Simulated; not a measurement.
# MnPt (P4/mmm): further runs

The runs below take MnPt through band structure, elastic constants, single point, with PBEsol, LDA, PBEsol+U.

Program: an electronic-structure code. These are calculated values, not measurements. Logs are shortened: lines on timing, memory, paths and dates and some standing lists are left out, and cuts for length are marked.

**1. The crystal as given**

The structure is tetragonal, space group P4/mmm (No. 123). Conventional cell: a = 2.830 Å, b = 2.830 Å, c = 3.660 Å, α = 90.00°, β = 90.00°, γ = 90.00°. Pt (site symmetry 4/mmm) has 8 Mn at 2.71 Å and 4 Pt at 2.83 Å as nearest neighbours. Mn (site symmetry 4/mmm) has 8 Pt at 2.71 Å and 4 Mn at 2.83 Å as nearest neighbours.

**2. Band structure, PBEsol, non-collinear spin, ferromagnetic start, spin-orbit coupling**

Input file input.yaml:

```yaml
crystal:
  lattice:
    - [2.83, 0.0, 0.0]
    - [0.0, 2.83, 0.0]
    - [0.0, 0.0, 3.66]
  atoms:
    - { symbol: Pt, position: [0.5, 0.5, 0.5] }
    - { symbol: Mn, position: [0.0, 0.0, 0.0], spin: 4.0, spin_axis: [1.0, 0.0, 0.0] }
kpoints:
  mp_grid: { grid: [7, 7, 5] }
  band_path:
    path:
      - [0.0, 0.0, 0.0]
      - [0.0, 0.5, 0.0]
      - [0.5, 0.5, 0.0]
      - [0.0, 0.0, 0.0]
      - [0.0, 0.0, 0.5]
      - [0.0, 0.5, 0.5]
      - [0.5, 0.5, 0.5]
      - [0.0, 0.0, 0.5]
    npoints: 6
scf:
  occupations: { method: fermi_dirac, width: 0.05 }
hamiltonian:
  xc: pbesol
  pseudopotentials: { kind: all_electron, lapw: { basis_error: 0.001 } }
magnetization:
  noncollinear: true
  spin_orbit: true
output:
  forces: true
  stress: true
  eigenvalues: true
```

Potentials or basis: all-electron LAPW, relativistic spinors.

Launch:

```bash
> dft run input.yaml --threads 2 --pin off --max-ram 6144MiB --backend cpu --events-out ev --progress --plain --runs-dir out
```

The log of the run:

```text
Warning: RAYON_NUM_THREADS=2 ignored (pool sized by the plan → 2); use --threads N
LAPW: plane waves up to 8.351 Å⁻¹, error target 1.0e-3 eV per atom; Dirac's equation on spinors; Mn in spheres of 1.315 Å, 15 of its electrons in bands; Pt in spheres of 1.397 Å, 42 of its electrons in bands (how accurate: hamiltonian.pseudopotentials.lapw.basis_error, Limitations)
Engine: dft, aarch64-unknown-linux-gnu
Pseudopotentials: kind: all_electron
Pseudopotential: Pt, LAPW, valence charge 42, lapw/all_electron/dirac/gaussian/Pt, Dirac's equation, gaussian nucleus
Pseudopotential: Mn, LAPW, valence charge 15, lapw/all_electron/dirac/gaussian/Mn, Dirac's equation, gaussian nucleus
Functional definition: PBEsol
  exchange = pbesol_x
  correlation = pbesol_c
Crystal: 2 atoms, lattice volume = 29.313 Å³
Basis set: ecut = 265.68577513569676 eV, 285 PW (Γ), exchange–correlation at level 2
Bands: 70, of which v1, the nominal top of the filled ones, is band 57 counted from 1 (56 counted from 0)
Symmetry: 4 space group operations + 4 with time reversal
Magnetic group: BNS 47.252 (UNI 350), of the structure as read, at distance tolerance 3.1e-5 Å
k-points: 48 of 245 (time reversal used)
Non-local potential: Pt, projectors of the file, none
Non-local potential: Mn, projectors of the file, none
Initial density: superposition of atomic densities (chi_scale 0.1, normalization cell)
Starting moments: Σ|m| = 4 μB on 1 of 2 sites
Initial wavefunctions: plane waves of lowest kinetic energy (no species holds an atomic orbital)
Functional: x = pbesol(κ = 0.804, μ = 0.12345679012345678), c = pbesol(β = 0.046)
iter 1 solved again at ethr=1.14e-2 eV; its pass at ethr=1.00e-1 eV (dr2=6.48e0 eV) is discarded
SCF iter   1: F=—  HF=-533224.761851 eV  |F-HF|=—  |Δ(HF+E_count)|=         —  Δρ=1.03e-1  dr2=6.48e0  dr2_m=1.82e-1  ethr=1.14e-2  |M|=2.96e0 ∫|m|=3.09e0 μB  β_m=0.30  ⟨swp⟩=2.0  Hψ=21116  notcnv=0
preconditioner: auto → Kerker (q_TF=auto, 3.048 Å⁻¹)  [metal: Δε(μ)=0.009 eV  Ē_g=8.878 eV  σ=0.050 eV  W_gap=0.05  n_scr=14 (ndim 8)  ℏωp=28.3 eV  f_vac=0.000  D(μ)=3.35/eV (n_scr^D=40)]
spin=Noncollinear: Kerker preconditioning applied to the charge; magnetization (m_x, m_y, m_z) channels mix plain (no charge-response kernel on spin).
SCF iter   2: F=—  HF=-533224.726758 eV  |F-HF|=—  |Δ(HF+E_count)|=   3.51e-2  Δρ=7.20e-2  dr2=2.80e0  dr2_m=1.74e-2  ethr=1.14e-2  |M|=3.67e0 ∫|m|=3.69e0 μB  β_m=0.30  ⟨swp⟩=2.1  Hψ=9868  notcnv=0
iter 3 solved again at ethr=3.14e-5 eV; its pass at ethr=4.92e-3 eV (dr2=1.79e-2 eV) is discarded
SCF iter   3: F=—  HF=-533222.980608 eV  |F-HF|=—  |Δ(HF+E_count)|=    1.75e0  Δρ=1.24e-2  dr2=1.79e-2  dr2_m=1.03e-2  ethr=3.14e-5  |M|=3.92e0 ∫|m|=3.97e0 μB  β_m=1.00  ⟨swp⟩=2.0  Hψ=16317  notcnv=0
SCF iter   4: F=—  HF=-533223.012772 eV  |F-HF|=—  |Δ(HF+E_count)|=         —  Δρ=7.16e-3  dr2=1.22e-2  dr2_m=1.69e-3  ethr=3.14e-5  |M|=4.02e0 ∫|m|=4.09e0 μB  β_m=1.00  ⟨swp⟩=2.1  Hψ=9961  notcnv=0
the basis was enlarged: its passes take 12.3 MiB over the memory plan, 2 of 2 planned eigensolver slots
SCF iter   5: F=—  HF=-533223.019422 eV  |F-HF|=—  |Δ(HF+E_count)|=   6.65e-3  Δρ=4.00e-3  dr2=4.82e-3  dr2_m=2.97e-4  ethr=2.14e-5  |M|=4.06e0 ∫|m|=4.14e0 μB  β_m=1.00  ⟨swp⟩=2.0  Hψ=9791  notcnv=0
SCF iter   6: F=—  HF=-533223.018651 eV  |F-HF|=—  |Δ(HF+E_count)|=   7.71e-4  Δρ=2.44e-3  dr2=2.57e-3  dr2_m=1.50e-5  ethr=8.46e-6  |M|=4.06e0 ∫|m|=4.15e0 μB  β_m=0.30  ⟨swp⟩=2.0  Hψ=9771  notcnv=0
Mixer restart at iter 6: flushing history
spin-set hold released at iteration 6 (site moments contracting): the magnetisation degrees of freedom join the quasi-Newton model from the next iteration; the mixer history was flushed
SCF iter   7: F=—  HF=-533223.018580 eV  |F-HF|=—  |Δ(HF+E_count)|=   7.02e-5  Δρ=1.91e-3  dr2=9.88e-4  dr2_m=1.66e-5  ethr=4.51e-6  |M|=4.07e0 ∫|m|=4.15e0 μB  β_m=0.27  ⟨swp⟩=2.0  Hψ=9653  notcnv=0
SCF iter   8: F=—  HF=-533223.018407 eV  |F-HF|=—  |Δ(HF+E_count)|=   1.73e-4  Δρ=1.62e-3  dr2=8.82e-4  dr2_m=7.79e-6  ethr=1.73e-6  |M|=4.07e0 ∫|m|=4.15e0 μB  β_m=0.21  ⟨swp⟩=2.0  Hψ=9703  notcnv=0
SCF iter   9: F=—  HF=-533223.018469 eV  |F-HF|=—  |Δ(HF+E_count)|=   6.15e-5  Δρ=1.17e-3  dr2=4.64e-4  dr2_m=4.13e-6  ethr=1.55e-6  |M|=4.07e0 ∫|m|=4.15e0 μB  β_m=0.32  ⟨swp⟩=2.0  Hψ=9315  notcnv=0
SCF iter  10: F=—  HF=-533223.018536 eV  |F-HF|=—  |Δ(HF+E_count)|=   6.70e-5  Δρ=3.70e-4  dr2=6.38e-5  dr2_m=1.12e-7  ethr=8.14e-7  |M|=4.07e0 ∫|m|=4.15e0 μB  β_m=0.43  ⟨swp⟩=2.0  Hψ=9726  notcnv=0
SCF iter  11: F=—  HF=-533223.018534 eV  |F-HF|=—  |Δ(HF+E_count)|=   1.52e-6  Δρ=8.35e-5  dr2=2.74e-6  dr2_m=2.79e-8  ethr=1.12e-7  |M|=4.07e0 ∫|m|=4.16e0 μB  β_m=0.72  ⟨swp⟩=2.0  Hψ=9770  notcnv=0
SCF iter  12: F=—  HF=-533223.018534 eV  |F-HF|=—  |Δ(HF+E_count)|=   3.85e-8  Δρ=3.65e-5  dr2=2.31e-7  dr2_m=5.49e-9  ethr=4.80e-9  |M|=4.07e0 ∫|m|=4.16e0 μB  β_m=0.86  ⟨swp⟩=2.0  Hψ=9770  notcnv=0
SCF iter  13: F=—  HF=-533223.018534 eV  |F-HF|=—  |Δ(HF+E_count)|=   1.19e-7  Δρ=1.65e-5  dr2=1.58e-7  dr2_m=1.60e-10  ethr=4.06e-10  |M|=4.07e0 ∫|m|=4.16e0 μB  β_m=0.82  ⟨swp⟩=2.7  Hψ=9815  notcnv=0
SCF iter  14: F=-533223.018534 eV  HF=-533223.018534 eV  |F-HF|=7.33e-8  |Δ(HF+E_count)|=   5.08e-8  Δρ=7.19e-6  dr2=3.16e-8  dr2_m=3.46e-11  ethr=2.77e-10  |M|=4.07e0 ∫|m|=4.16e0 μB  ⟨swp⟩=2.0  Hψ=9770  notcnv=0
SCF 1 converged in 14 iterations: F = -533223.018534 eV  dr2 = 3.16e-8
NSCF: frozen V_eff on 43 k-points
WARN: this state was not checked for a lower one beside it: the run's test of it (scf.lower_state_search) could not run behind this SCF: none is made under non-collinear spin (noncollinear)
SCF converged after 14 iterations
Magnetization: |M| = 4.0699 μB,  M = (+4.0699, -0.0000, -0.0000) μB
Absolute magnetization: 4.1554 μB (∫|m|)
  site 0: m = (+0.3209, +0.0000, +0.0000) μB, |m| = 0.3209 μB  (R = 1.40 Å)
  site 1: m = (+3.7121, +0.0000, +0.0000) μB, |m| = 3.7121 μB  (R = 1.32 Å)
Free energy (F): -533223.018534 eV
Harris-Foulkes:  -533223.018534 eV  (|F-HF|=7.33e-8)
Internal energy: -533223.004873 eV  (E = F + TS)
E sigma→0 (E₀):  -533223.011704 eV
Entropy (-TS):   -0.013660 eV (-6.830 meV/atom)
Fermi energy:    22.163293 eV
--- Per-component energies (eV) ---
  E_band       = -3711.033130
  E_kinetic    = 605522.669971
  E_xc         = -10975.681298
  E_electrostatic = -1127769.993546  (all electrons and nuclei)
  E_smearing   = -0.013660  (= −TS)
  E_closure    = 0.000000  (closes the sum)
  E_atoms      = -533205.229585  (free atoms, spherical and without spin; not in F)
  Σ components = -533223.018534   (vs F -533223.018534, Δ=0.00e0)
  Basis errors (estimates in eV, not in F): energy 2.7e-4 per atom: plane waves 2.0e-4 (1.0e-4 summed), levels above the bands 1.2e-85, relativity 2.2e-7, radial functions 6.3e-5, core shells 1.1e-7; eigenvalues (radial functions only) 1.6e-6; not estimated: angular momenta, meshes, grids; target (lapw.basis_error) 1.0e-3; muffin-tin radii Mn 1.315 Å, Pt 1.397 Å
--- Forces (eV/Å), atoms counted from 1 ---
  atom   1  Pt     0.00000000     0.00000000     0.00000000
  atom   2  Mn     0.00000000     0.00000000     0.00000000
  max |Σ_I F_I| component: 0.00e0 eV/Å
--- Stress (GPa, compression-positive) ---
       -3.327912       0.000000       0.000000
        0.000000      -3.527057      -0.000000
        0.000000      -0.000000      -8.668990
  P = ⅓ Tr σ = -5.1747 GPa (-51.747 kbar)
--- Band table (eV; the first three rows and the last of 48) ---
  k-point 0: bands = ["-290.6084", "-290.5944", "-290.5916", "-290.5844", "-273.7800", "-273.7676", "-273.7599", "-273.7435", "-273.7401", "-273.7385", "-76.1977", "-75.9837", "-58.4718", "-54.5233", "-46.4676", "-46.4476", "-46.4476", "-46.4342", "-46.4256", "-46.4225", "-43.0243", "-42.9992", "-42.9986", "-42.9867", "-42.9776", "-42.9712", "-42.9643", "-42.9601", "-41.4438", "-41.3700", "-27.8281", "-27.4026", "-26.9433", "-26.4255", "-26.3675", "-26.2585", "-26.2203", "-23.7568", "-23.3263", "-23.0139", "12.8327", "13.2177", "16.0776", "16.2260", "16.7272", "16.7348", "18.8438", "18.9136", "19.4742", "19.8071", "19.9064", "20.3481", "20.9500", "21.2186", "21.7437", "22.2193", "22.2447", "22.7117", "23.8643", "24.6866", "24.8302", "24.8485", "24.9152", "25.3810", "32.3070", "32.3161", "32.4774", "33.3133", "33.3157", "33.7427"]
[... 3 lines left out ...]
```

It took 2.6 min on 2 threads of Arm Neoverse V1, shared host; peak memory 0.88 GiB.

Results:

| Quantity | Value |
| --- | --- |
| Free energy | -533223.0185 eV |
| Pressure | -5.2 GPa |
| Band gap along the path | none (metal or under the smearing width) |
| Net moment | 4.07 μB per cell |
| Absolute moment | 4.16 μB per cell |

Stress tensor (GPa, compression positive):
```
-3.33  0.00  0.00
 0.00 -3.53  0.00
 0.00  0.00 -8.67
```

Levels at the corners of the path, in eV from the Fermi level:
| point | band 53 | band 54 | band 55 | band 56 | band 57 | band 58 | band 59 | band 60 | band 61 | band 62 |
| --- | --- | --- | --- | --- | --- | --- | --- | --- | --- | --- |
| Γ | -1.21 | -0.94 | -0.42 | 0.06 | 0.08 | 0.55 | 1.70 | 2.52 | 2.67 | 2.69 |
| X | -2.00 | -1.57 | -1.56 | -1.40 | -0.21 | 0.13 | 0.30 | 1.28 | 1.45 | 1.77 |
| M | 0.01 | 0.38 | 0.61 | 0.69 | 0.69 | 1.51 | 1.69 | 1.70 | 2.76 | 2.79 |
| Γ | -1.21 | -0.94 | -0.42 | 0.06 | 0.08 | 0.55 | 1.70 | 2.52 | 2.67 | 2.69 |
| Z | -1.79 | -1.76 | -1.74 | -1.63 | -1.27 | -0.85 | -0.69 | -0.25 | 1.37 | 1.40 |
| R | -0.89 | -0.69 | -0.34 | -0.30 | -0.29 | -0.02 | 0.11 | 0.79 | 1.08 | 2.46 |
| A | -1.35 | -0.83 | -0.78 | -0.73 | 0.15 | 0.52 | 2.09 | 3.13 | 6.17 | 6.28 |
| Z | -1.79 | -1.76 | -1.74 | -1.63 | -1.27 | -0.85 | -0.69 | -0.25 | 1.37 | 1.40 |

Moments on the atoms (μB; x, y, z):
```
Pt  0.33 0.00 0.00
Mn  3.43 0.00 0.00
```

Caveat: the k mesh is thin for a metal, which can move the energy by tens of meV per atom; the magnetic state may not be the lowest.

**3. Elastic constants, PBEsol, collinear spin, ferromagnetic start**

Input file input.yaml:

```yaml
crystal:
  lattice:
    - [2.83, 0.0, 0.0]
    - [0.0, 2.83, 0.0]
    - [0.0, 0.0, 3.66]
  atoms:
    - { symbol: Pt, position: [0.5, 0.5, 0.5] }
    - { symbol: Mn, position: [0.0, 0.0, 0.0], spin: 4.0 }
kpoints:
  mp_grid: { grid: [7, 7, 5] }
scf:
  occupations: { method: fermi_dirac, width: 0.05 }
hamiltonian:
  xc: pbesol
  pseudopotentials: { kind: all_electron, lapw: { basis_error: 0.001 } }
magnetization:
  spin_polarized: true
output:
  forces: true
  stress: true
elastic:
  mode: clamped_ion
  stencil: two_point
```

Potentials or basis: all-electron LAPW, scalar-relativistic.

Launch:

```bash
> dft run input.yaml --threads 2 --pin off --max-ram 6144MiB --backend cpu --events-out ev --progress --plain --runs-dir out
```

It took 3.3 min on 2 threads of Arm Neoverse V1, shared host; peak memory 0.65 GiB.

The run converged. Its results:

```
Free energy            : -532316.6448 eV
Pressure               : -4.4 GPa
Band gap on the k mesh : none (metal or under the smearing width)
Net moment             : 4.11 μB per cell
Absolute moment        : 4.19 μB per cell
Site moments           : Pt +0.34; Mn +3.71 μB
Voigt bulk modulus     : 160 GPa
```

Stress tensor (GPa, compression positive):
```
-2.44  0.00  0.00
 0.00 -2.44  0.00
 0.00  0.00 -8.44
```

Levels at points of the mesh, in eV from the Fermi level:
Spin up:
| k point | band 27 | band 28 | band 29 | band 30 | band 31 | band 32 | band 33 | band 34 | band 35 | band 36 |
| --- | --- | --- | --- | --- | --- | --- | --- | --- | --- | --- |
| (0.00, 0.00, 0.00) | -1.87 | -1.24 | -0.31 | 0.00 | 0.00 | 2.91 | 10.33 | 10.46 | 10.46 | 16.47 |
Spin down:
```tsv
k point	band 24	band 25	band 26	band 27	band 28	band 29
(0.00, 0.00, 0.00)	-2.24	-2.24	-0.96	0.54	1.71	2.58
```

Elastic tensor in Voigt notation (GPa, ions clamped, in the Cartesian axes of the cell as first typed):
```
249  57 152   0   0   0
 57 249 152   0   0   0
145 145 233   0   0   0
  0   0   0  92   0   0
  0   0   0   0  92   0
  0   0   0   0   0  33
```

Caveat: the k mesh is thin for a metal, which can move the energy by tens of meV per atom; a metal's response needs a denser mesh; the cell is more than 3 GPa from zero pressure, which shifts response properties; elastic constants of metals need much finer meshes, so these are rough. The run has no spin-orbit coupling, so splittings on Pt are missing.

**4. Band structure, LDA, collinear spin, ferromagnetic start**

Changes to input.yaml since step 3:

```diff
@@ -9,3 +9,14 @@
 kpoints:
-  mp_grid: { grid: [7, 7, 5] }
+  mp_grid: { grid: [9, 9, 7] }
+  band_path:
+    path:
+      - [0.0, 0.0, 0.0]
+      - [0.0, 0.5, 0.0]
+      - [0.5, 0.5, 0.0]
+      - [0.0, 0.0, 0.0]
+      - [0.0, 0.0, 0.5]
+      - [0.0, 0.5, 0.5]
+      - [0.5, 0.5, 0.5]
+      - [0.0, 0.0, 0.5]
+    npoints: 10
 scf:
@@ -13,3 +24,3 @@
 hamiltonian:
-  xc: pbesol
+  xc: lda
   pseudopotentials: { kind: all_electron, lapw: { basis_error: 0.001 } }
@@ -20,4 +31,2 @@
   stress: true
-elastic:
-  mode: clamped_ion
-  stencil: two_point
+  eigenvalues: true
```

Launch:

```bash
> dft run input.yaml --threads 2 --pin off --max-ram 6144MiB --backend cpu --events-out ev --progress --plain --runs-dir out
```

Wall time 38 s (2 threads of Arm Neoverse V1, shared host); peak memory 0.58 GiB.

It converged, with:

```
Free energy             : -532150.2534 eV
Pressure                : -11.4 GPa
Band gap along the path : none (metal or under the smearing width)
Net moment              : 4.00 μB per cell
Absolute moment         : 4.06 μB per cell
Site moments            : Pt +0.34; Mn +3.62 μB
```

Stress tensor (GPa, compression positive):
```
-10.66   0.00   0.00
  0.00 -10.66   0.00
  0.00   0.00 -12.96
```

Levels at the corners of the path, in eV from the Fermi level:
Spin up:
```
point  band 26  band 27  band 28  band 29  band 30  band 31  band 32  band 33  band 34  band 35
    Γ    -2.46    -1.90    -1.20    -0.36    -0.01    -0.01     2.87    10.30    10.40    10.40
    X    -2.84    -2.68    -1.96    -1.79    -1.50     0.41     1.35    10.79    10.90    12.36
    M    -0.67    -0.32     0.09     0.14     0.14     1.05     1.05     6.54     9.45    11.30
    Γ    -2.46    -1.90    -1.20    -0.36    -0.01    -0.01     2.87    10.30    10.40    10.40
    Z    -2.33    -2.33    -1.75    -1.74    -1.74    -1.23    -1.10    14.94    15.22    15.22
    R    -2.37    -0.79    -0.70    -0.52    -0.36    -0.22    -0.12     4.31     6.77    15.29
    A    -3.08    -1.69    -1.51    -0.72     0.10     6.68     6.68     6.86     7.53     8.02
    Z    -2.33    -2.33    -1.75    -1.74    -1.74    -1.23    -1.10    14.94    15.22    15.22
```
Spin down:
```tsv
point	band 23	band 24	band 25	band 26	band 27	band 28	band 29	band 30	band 31	band 32
Γ	-5.35	-2.35	-2.35	-1.08	0.23	1.42	2.36	2.49	2.49	3.39
X	-4.06	-3.18	-2.48	-1.57	-0.33	-0.13	1.09	1.60	1.68	3.46
M	-4.57	-4.57	0.39	1.35	1.57	1.57	2.48	2.61	2.61	2.80
Γ	-5.35	-2.35	-2.35	-1.08	0.23	1.42	2.36	2.49	2.49	3.39
Z	-4.61	-2.13	-2.09	-2.09	-0.89	-0.53	1.24	1.24	1.25	2.09
R	-2.92	-2.44	-2.35	-0.18	-0.14	0.57	0.81	2.30	2.44	2.50
A	-4.40	-1.50	-1.45	-0.84	-0.84	0.40	1.80	2.81	7.04	7.82
Z	-4.61	-2.13	-2.09	-2.09	-0.89	-0.53	1.24	1.24	1.25	2.09
```

Caveat: spin-orbit coupling is left out, which moves the levels of the heavy elements.

**5. Single point, PBEsol+U, collinear spin, random start**

Input file input.yaml:

```yaml
crystal:
  lattice:
    - [2.83, 0.0, 0.0]
    - [0.0, 2.83, 0.0]
    - [0.0, 0.0, 3.66]
  atoms:
    - { symbol: Pt, position: [0.5, 0.5, 0.5] }
    - { symbol: Mn, position: [0.0, 0.0, 0.0], spin: 0.37 }
kpoints:
  mp_grid: { grid: [9, 9, 7] }
scf:
  occupations: { method: tetrahedron }
hamiltonian:
  xc: pbesol
  pseudopotentials: { kind: all_electron, lapw: { basis_error: 0.001 } }
  hubbard:
    sites:
      - { species: Mn, l: d, u_eff: 4.5 }
      - { species: Pt, l: d, u_eff: 3.5 }
    double_counting: fll
    projectors: ortho-atomic
magnetization:
  spin_polarized: true
output:
  forces: true
  stress: true
  eigenvalues: true
  hubbard: {}
```

Launch:

```bash
> dft run input.yaml --threads 2 --pin off --max-ram 6144MiB --backend cpu --events-out ev --progress --plain --runs-dir out
```

It took 37 s on 2 threads of Arm Neoverse V1, shared host; peak memory 0.62 GiB.

Results (log left out):

- Free energy: -532314.0430 eV
- Pressure: 13.4 GPa
- Band gap on the k mesh: none (metal or under the smearing width)
- Net moment: 4.73 μB per cell
- Absolute moment: 4.79 μB per cell
- Site moments: Pt +0.19; Mn +4.46 μB

Stress tensor (GPa, compression positive):
```
17.23  0.00  0.00
 0.00 17.23  0.00
 0.00  0.00  5.60
```

Levels at points of the mesh, in eV from the Fermi level:
Spin up:
```
           k point  band 29  band 30  band 31  band 32  band 33  band 34
(0.00, 0.00, 0.00)    -1.83    -1.83    -1.64     2.57    10.04    10.07
```
Spin down:
| k point | band 22 | band 23 | band 24 | band 25 | band 26 | band 27 | band 28 | band 29 | band 30 | band 31 |
| --- | --- | --- | --- | --- | --- | --- | --- | --- | --- | --- |
| (0.00, 0.00, 0.00) | -6.02 | -5.86 | -2.96 | -2.96 | -1.79 | 1.89 | 2.96 | 3.25 | 3.95 | 3.95 |

Caveat: the magnetic state may not be the lowest; U is the effective U less J, on atomic orbitals that reach past the spheres; the U is typed as a test and isn't derived for this compound; with tetrahedron occupations forces and stress needn't match the slope of the energy. Spin-orbit coupling is left out, which matters for the levels of Pt.

**6. Summary**

| task | level | potentials or basis | spin | U | k mesh | cutoff (eV) | smearing | gap on the mesh (eV) | pressure (GPa) | moment (μB) |
| --- | --- | --- | --- | --- | --- | --- | --- | --- | --- | --- |
| band structure | PBEsol | all-electron LAPW, relativistic spinors | non-collinear, ferromagnetic start, SOC | - | 7 × 7 × 5 | 266 | fermi-dirac 0.05 eV | - | -5.2 | 4.07 |
| elastic constants | PBEsol | all-electron LAPW, scalar-relativistic | collinear, ferromagnetic start | - | 7 × 7 × 5 | 285 | fermi-dirac 0.05 eV | none | -4.4 | 4.11 |
| band structure | LDA | all-electron LAPW, scalar-relativistic | collinear, ferromagnetic start | - | 9 × 9 × 7 | 266 | fermi-dirac 0.05 eV | - | -11.4 | 4.00 |
| single point | PBEsol+U | all-electron LAPW, scalar-relativistic | collinear, random start | Mn d U = 4.5 eV, Pt d U = 3.5 eV | 9 × 9 × 7 | 266 | tetrahedron | none | 13.4 | 4.73 |

Alike in all rows: cell as given; basis error allowed 0.001 eV/atom.

Caveats: the k mesh is thin for a metal, which can move the energy by tens of meV per atom (some runs); the magnetic state may not be the lowest (some runs); a metal's response needs a denser mesh (some runs); the cell is more than 3 GPa from zero pressure, which shifts response properties (some runs); elastic constants of metals need much finer meshes, so these are rough (some runs); spin-orbit coupling is left out, which moves the levels of the heavy elements (some runs); U is the effective U less J, on atomic orbitals that reach past the spheres (some runs).

Compare energies only between runs with the same functional and basis.
